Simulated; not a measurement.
# AgAu (P-6m2): notebook

One crystal, AgAu, is run at these levels: LDA; tasks: single point, equation of state.

Program: an electronic-structure code. These are calculated values, not measurements. Logs are shortened: lines on timing, memory, paths and dates and some standing lists are left out, and cuts for length are marked.

## 1. Starting point

It takes space group P-6m2 (No. 187, hexagonal). The conventional cell has a = 2.935 Å, b = 2.935 Å, c = 4.697 Å, α = 90.00°, β = 90.00°, γ = 120.00°. Around Au (site symmetry -6m2) lie 6 Ag at 2.90 Å and 6 Au at 2.94 Å. Around Ag (site symmetry -6m2) lie 6 Au at 2.90 Å and 6 Ag at 2.94 Å.

The cell comes from a database or a generator and needn't be the stable form of this composition.

## 2. Single point, LDA, 16.47 Å³/atom (volume scaled by 0.94)

File input.yaml:

```yaml
crystal:
  lattice:
    - [2.8752484235, 0.0, 0.0]
    - [-1.4376242118, 2.490038177, 0.0]
    - [0.0, 0.0, 4.6010229409]
  atoms:
    - { symbol: Au, position: [0.6666666667, 0.3333333333, 0.0] }
    - { symbol: Ag, position: [0.0, 0.0, 0.5] }
hamiltonian:
  xc: lda
  pseudopotentials: { kind: paw }
kpoints:
  mp_grid: { grid: [10, 10, 6] }
scf:
  occupations: { method: fermi_dirac, width: 0.05 }
output:
  forces: true
  stress: true
  eigenvalues: true
```

Potentials or basis: built-in PAW.

Started as:

```bash
> dft run input.yaml --threads 2 --pin off --max-ram 5632MiB --backend cpu --events-out ev --progress --plain --runs-dir out
```

Standard output:

```text
Warning: RAYON_NUM_THREADS=2 ignored (pool sized by the plan → 2); use --threads N
Engine: dft, x86_64-unknown-linux-gnu
Pseudopotentials: kind: paw
Pseudopotential: Au, paw, valence charge 19, recommended cutoff 420 eV (normal), Au.paw
Pseudopotential: Ag, paw, valence charge 19, recommended cutoff 420 eV (normal), Ag.paw
Functional definition: SPW92
  exchange = slater_x
  correlation = pw_c
Crystal: 2 atoms, lattice volume = 32.941 Å³
Basis set: ecut = 420 eV, 627 PW (Γ)
Bands: 23, of which v1, the nominal top of the filled ones, is band 19 counted from 1 (18 counted from 0)
Symmetry: 12 space group operations
Space group: P-6m2 (ITA 187), of the structure as read, at distance tolerance 3.2e-5 Å
k-points: 56 of 600 (time reversal used)
Non-local potential: Au, projectors of the file, l = 0: 3, l = 1: 2, l = 2: 2, l = 3: 1
Non-local potential: Ag, projectors of the file, l = 0: 3, l = 1: 2, l = 2: 2, l = 3: 1
PAW form: soft (Blöchl's): semilocal exchange-correlation on the pseudo side does not see the compensation charge
PAW frozen core: Au, regenerated for the run's functional, and the local potential with it (the file was generated under x = pbe(κ = 0.804, μ = 0.2195149727645171), c = pbe(β = 0.06672455060314922))
PAW frozen core: Ag, regenerated for the run's functional, and the local potential with it (the file was generated under x = pbe(κ = 0.804, μ = 0.2195149727645171), c = pbe(β = 0.06672455060314922))
PAW one-centre angular grid: Au, 590 points (default); XC on 64 Gauss nodes
PAW one-centre angular grid: Ag, 590 points (default); XC on 64 Gauss nodes
Initial density: superposition of atomic densities (neutral atoms: chi_scale 0, normalization atom), corrected by the library's trained network
Initial wavefunctions: pseudopotential atomic-orbital guess
Functional: x = slater, c = lda
SCF iter   1: F=—  HF=-20323.163221 eV  |F-HF|=—  |Δ(HF+E_count)|=         —  Δρ=1.20e-2  dr2=3.77e-2  ethr=1.77e-3  ⟨swp⟩=4.7  Hψ=4879  notcnv=0
preconditioner: auto → Kerker (q_TF=auto, 2.794 Å⁻¹)  [metal: Δε(μ)=0.026 eV  Ē_g=11.348 eV  σ=0.050 eV  W_gap=0.13  n_scr=10 (ndim 8)  ℏωp=30.3 eV  f_vac=0.000  D(μ)=0.90/eV (n_scr^D=2)]
SCF iter   2: F=—  HF=-20323.153833 eV  |F-HF|=—  |Δ(HF+E_count)|=   9.39e-3  Δρ=4.23e-3  dr2=3.24e-3  ethr=9.91e-5  ⟨swp⟩=2.4  Hψ=2463  notcnv=0  defer=6
SCF iter   3: F=—  HF=-20323.152900 eV  |F-HF|=—  |Δ(HF+E_count)|=   9.32e-4  Δρ=1.64e-3  dr2=3.97e-4  ethr=8.53e-6  ⟨swp⟩=2.4  Hψ=1712  notcnv=0  defer=6
SCF iter   4: F=—  HF=-20323.152807 eV  |F-HF|=—  |Δ(HF+E_count)|=   9.34e-5  Δρ=2.40e-4  dr2=3.52e-5  ethr=1.05e-6  ⟨swp⟩=2.6  Hψ=2302  notcnv=0  defer=6
SCF iter   5: F=—  HF=-20323.152812 eV  |F-HF|=—  |Δ(HF+E_count)|=   4.83e-6  Δρ=9.09e-5  dr2=7.47e-6  ethr=9.26e-8  ⟨swp⟩=1.1  Hψ=1290  notcnv=0  defer=6
SCF iter   6: F=—  HF=-20323.152809 eV  |F-HF|=—  |Δ(HF+E_count)|=   2.43e-6  Δρ=3.20e-5  dr2=3.97e-7  ethr=1.97e-8  ⟨swp⟩=2.3  Hψ=1878  notcnv=0  defer=6
SCF iter   7: F=-20323.152809 eV  HF=-20323.152809 eV  |F-HF|=1.11e-8  |Δ(HF+E_count)|=   1.16e-7  Δρ=6.29e-6  dr2=1.55e-8  ethr=2.63e-10  ⟨swp⟩=5.2  Hψ=5067  notcnv=0
SCF 1 converged in 7 iterations: F = -20323.152809 eV  dr2 = 1.55e-8
SCF converged after 7 iterations
Free energy (F): -20323.152809 eV
Harris-Foulkes:  -20323.152809 eV  (|F-HF|=1.11e-8)
Internal energy: -20323.145627 eV  (E = F + TS)
E sigma→0 (E₀):  -20323.149218 eV
Entropy (-TS):   -0.007182 eV (-3.591 meV/atom)
Fermi energy:    19.372919 eV
--- Per-component energies (eV) ---
  E_band       = -425.668236
  E_kinetic    = 1133.586651
  E_local      = -3804.565188  (includes V_loc(G=0)·N_el)
  E_nonlocal   = 167.571772
  E_hartree    = 1684.200578
  E_xc         = -411.161979
  E_vxc        = -510.625450  (∫ρ·V_xc dr)
  E_paw        = -13193.587084  (= ΣΔE_a)
  E_vpaw       = -780.030799  (= ΣTr[D̂ρ^β])
  E_aug_tail   = 0.001540  (compensation charges beyond the density's cutoff)
  E_ewald      = -5900.439443
  E_core_change = 1.247525  (= ΣΔE_core)
  E_smearing   = -0.007182  (= −TS)
  E_closure    = -0.000000  (closes the sum)
  Σ components = -20323.152809   (vs F -20323.152809, Δ=0.00e0)
--- Forces (eV/Å), atoms counted from 1 ---
  atom   1  Au     0.00000000     0.00000000     0.00000000
  atom   2  Ag    -0.00000000    -0.00000000     0.00000000
  max |Σ_I F_I| component: 1.19e-17 eV/Å
--- Stress (GPa, compression-positive) ---
       -2.264136      -0.000000       0.000000
        0.000000      -2.264136       0.000000
        0.000000       0.000000       0.225606
  P = ⅓ Tr σ = -1.4342 GPa (-14.342 kbar)
--- Band table (eV; the first three rows and the last of 56) ---
  k-point 0: bands = ["-86.2121", "-72.3442", "-37.5590", "-37.4438", "-37.4438", "-35.8893", "-35.8247", "-35.8247", "10.0976", "12.5047", "14.6930", "14.6930", "14.7051", "15.0788", "15.0788", "15.3492", "15.3492", "16.9271", "16.9271", "18.7791", "23.2719", "34.2353", "36.6177"]
  k-point 1: bands = ["-86.2121", "-72.3443", "-37.5571", "-37.4437", "-37.4437", "-35.8916", "-35.8248", "-35.8248", "10.3143", "12.5622", "14.6152", "14.6152", "14.6378", "14.9687", "14.9687", "15.5727", "15.5727", "16.9085", "16.9085", "17.5443", "24.9210", "33.9733", "36.0187"]
  k-point 2: bands = ["-86.2121", "-72.3443", "-37.5534", "-37.4436", "-37.4436", "-35.8961", "-35.8249", "-35.8249", "10.8635", "12.6854", "14.5167", "14.5480", "14.5480", "14.7764", "14.7764", "15.7525", "15.9566", "15.9566", "16.8176", "16.8176", "27.9915", "33.4916", "34.8827"]
  k-point 55: bands = ["-86.2029", "-72.3306", "-37.5836", "-37.5502", "-37.5309", "-35.9288", "-35.9044", "-35.8772", "13.3361", "13.4143", "14.0593", "14.1115", "14.7150", "14.7508", "15.5186", "15.5795", "16.7317", "17.1025", "22.4468", "22.5861", "24.3813", "26.0153", "26.4466"]
```

Wall time 1.2 s (2 threads of Intel Xeon 6975P-C (Granite Rapids), shared host); peak memory 0.39 GiB.

What came out:

| Quantity | Value |
| --- | --- |
| Free energy | -20323.1528 eV |
| Pressure | -1.4 GPa |
| Band gap on the k mesh | none (metal or under the smearing width) |

Caveat: the PAW data sets come from PBE, with cores solved anew for the run's functional, which leaves a small shift of forces and pressure.

## 3. Single point, LDA, 16.82 Å³/atom (volume scaled by 0.96)

Edit input.yaml of step 2 so:

```diff
@@ -2,5 +2,5 @@
   lattice:
-    - [2.8752484235, 0.0, 0.0]
-    - [-1.4376242118, 2.490038177, 0.0]
-    - [0.0, 0.0, 4.6010229409]
+    - [2.895497319, 0.0, 0.0]
+    - [-1.4477486595, 2.5075742349, 0.0]
+    - [0.0, 0.0, 4.6334255785]
   atoms:
```

Potentials or basis: built-in PAW.

Started as:

```bash
> dft run input.yaml --threads 2 --pin off --max-ram 5632MiB --backend cpu --events-out ev --progress --plain --runs-dir out
```

Run time: 1.4 s. Hardware: 2 threads of Intel Xeon 6975P-C (Granite Rapids), shared host; peak memory 0.38 GiB.

It converged, with:

- Free energy: -20323.1397 eV
- Pressure: -4.5 GPa
- Band gap on the k mesh: none (metal or under the smearing width)

Caveat: the PAW data sets come from PBE, with cores solved anew for the run's functional, which leaves a small shift of forces and pressure.

## 4. Single point, LDA, 17.17 Å³/atom (volume scaled by 0.98)

Edit input.yaml of step 3 so:

```diff
@@ -2,5 +2,5 @@
   lattice:
-    - [2.895497319, 0.0, 0.0]
-    - [-1.4477486595, 2.5075742349, 0.0]
-    - [0.0, 0.0, 4.6334255785]
+    - [2.9154668971, 0.0, 0.0]
+    - [-1.4577334486, 2.5248683968, 0.0]
+    - [0.0, 0.0, 4.6653812475]
   atoms:
@@ -19 +19,5 @@
   eigenvalues: true
+  write_density: true
+  write_potential: true
+  elf: true
+  volumetric_format: npy
```

Started as:

```bash
> dft run input.yaml --threads 2 --pin off --max-ram 5632MiB --backend cpu --events-out ev --progress --plain --runs-dir out
```

It took 1.8 s on 2 threads of Intel Xeon 6975P-C (Granite Rapids), shared host; peak memory 0.39 GiB.

The run converged. Its results:

```
Free energy            : -20323.1143 eV
Pressure               : -7.1 GPa
Band gap on the k mesh : none (metal or under the smearing width)
```

Caveat: the PAW data sets come from PBE, with cores solved anew for the run's functional, which leaves a small shift of forces and pressure.

## 5. Single point, LDA, 17.52 Å³/atom

File input.yaml:

```yaml
crystal:
  lattice:
    - [2.9351665953, 0.0, 0.0]
    - [-1.4675832977, 2.5419288359, 0.0]
    - [0.0, 0.0, 4.69690505]
  atoms:
    - { symbol: Au, position: [0.6666666667, 0.3333333333, 0.0] }
    - { symbol: Ag, position: [0.0, 0.0, 0.5] }
hamiltonian:
  xc: lda
  pseudopotentials: { kind: paw }
kpoints:
  mp_grid: { grid: [10, 10, 6] }
scf:
  occupations: { method: fermi_dirac, width: 0.05 }
output:
  forces: true
  stress: true
  eigenvalues: true
```

Started as:

```bash
> dft run input.yaml --threads 2 --pin off --max-ram 5632MiB --backend cpu --events-out ev --progress --plain --runs-dir out
```

Wall time 1.3 s (2 threads of Intel Xeon 6975P-C (Granite Rapids), shared host); peak memory 0.39 GiB.

It converged, with:

```yaml
Free_energy: -20323.0783 eV
Pressure: -9.3 GPa
Band_gap_on_the_k_mesh: none (metal or under the smearing width)
```

Caveat: the PAW data sets come from PBE, with cores solved anew for the run's functional, which leaves a small shift of forces and pressure.

## 6. Single point, LDA, 17.87 Å³/atom (volume scaled by 1.02)

Edit input.yaml of step 5 so:

```diff
@@ -2,5 +2,5 @@
   lattice:
-    - [2.9351665953, 0.0, 0.0]
-    - [-1.4675832977, 2.5419288359, 0.0]
-    - [0.0, 0.0, 4.69690505]
+    - [2.9546053512, 0.0, 0.0]
+    - [-1.4773026756, 2.5587632923, 0.0]
+    - [0.0, 0.0, 4.728011288]
   atoms:
@@ -19 +19,5 @@
   eigenvalues: true
+  write_density: true
+  write_potential: true
+  elf: true
+  volumetric_format: npy
```

Potentials or basis: built-in PAW.

Started as:

```bash
> dft run input.yaml --threads 2 --pin off --max-ram 5632MiB --backend cpu --events-out ev --progress --plain --runs-dir out
```

It took 1.6 s on 2 threads of Intel Xeon 6975P-C (Granite Rapids), shared host; peak memory 0.41 GiB.

The run converged. Its results:

* Free energy: -20323.0330 eV
* Pressure: -11.3 GPa
* Band gap on the k mesh: none (metal or under the smearing width)

Caveat: the PAW data sets come from PBE, with cores solved anew for the run's functional, which leaves a small shift of forces and pressure.

## 7. Single point, LDA, 18.22 Å³/atom (volume scaled by 1.04)

File input.yaml:

```yaml
crystal:
  lattice:
    - [2.9737916378, 0.0, 0.0]
    - [-1.486895819, 2.5753791039, 0.0]
    - [0.0, 0.0, 4.7587135203]
  atoms:
    - { symbol: Au, position: [0.6666666667, 0.3333333333, 0.0] }
    - { symbol: Ag, position: [0.0, 0.0, 0.5] }
hamiltonian:
  xc: lda
  pseudopotentials: { kind: paw }
kpoints:
  mp_grid: { grid: [10, 10, 6] }
scf:
  occupations: { method: fermi_dirac, width: 0.05 }
output:
  forces: true
  stress: true
  eigenvalues: true
```

Started as:

```bash
> dft run input.yaml --threads 2 --pin off --max-ram 5632MiB --backend cpu --events-out ev --progress --plain --runs-dir out
```

It took 1.3 s on 2 threads of Intel Xeon 6975P-C (Granite Rapids), shared host; peak memory 0.39 GiB.

It converged, with:

```
Free energy            : -20322.9797 eV
Pressure               : -13.0 GPa
Band gap on the k mesh : none (metal or under the smearing width)
```

Caveat: the PAW data sets come from PBE, with cores solved anew for the run's functional, which leaves a small shift of forces and pressure.

## 8. Single point, LDA, 18.57 Å³/atom (volume scaled by 1.06)

Edit input.yaml of step 7 so:

```diff
@@ -2,5 +2,5 @@
   lattice:
-    - [2.9737916378, 0.0, 0.0]
-    - [-1.486895819, 2.5753791039, 0.0]
-    - [0.0, 0.0, 4.7587135203]
+    - [2.9927334965, 0.0, 0.0]
+    - [-1.4963667483, 2.5917832348, 0.0]
+    - [0.0, 0.0, 4.7890246147]
   atoms:
```

Started as:

```bash
> dft run input.yaml --threads 2 --pin off --max-ram 5632MiB --backend cpu --events-out ev --progress --plain --runs-dir out
```

It took 1.3 s on 2 threads of Intel Xeon 6975P-C (Granite Rapids), shared host; peak memory 0.4 GiB.

Results (log left out):

| Property | Result |
| --- | --- |
| Free energy | -20322.9196 eV |
| Pressure | -14.5 GPa |
| Band gap on the k mesh | none (metal or under the smearing width) |

Caveat: the PAW data sets come from PBE, with cores solved anew for the run's functional, which leaves a small shift of forces and pressure.

## 9. Equation of state, LDA

Potentials or basis: built-in PAW.

No new run: the results of the series are fitted here.

What came out:

```
Equilibrium volume                        : 16.32 Å³/atom (rough: see the caveat)
Bulk modulus at fixed shape and positions : 160 GPa (rough)
```

Energy against volume, from the lowest point:
| volume (Å³/atom) | energy (meV/atom) |
| --- | --- |
| 16.470 | 0.00 |
| 16.821 | 6.54 |
| 17.171 | 19.24 |
| 17.522 | 37.26 |
| 17.872 | 59.90 |
| 18.223 | 86.54 |
| 18.573 | 116.63 |

Caveat: the minimum lies near or beyond the end of the volumes run; the cell was scaled at fixed shape and fractional positions, which overstates the stiffness of a crystal with free parameters, most of all of layers and chains. The run has no spin-orbit coupling, so splittings on Au are missing.
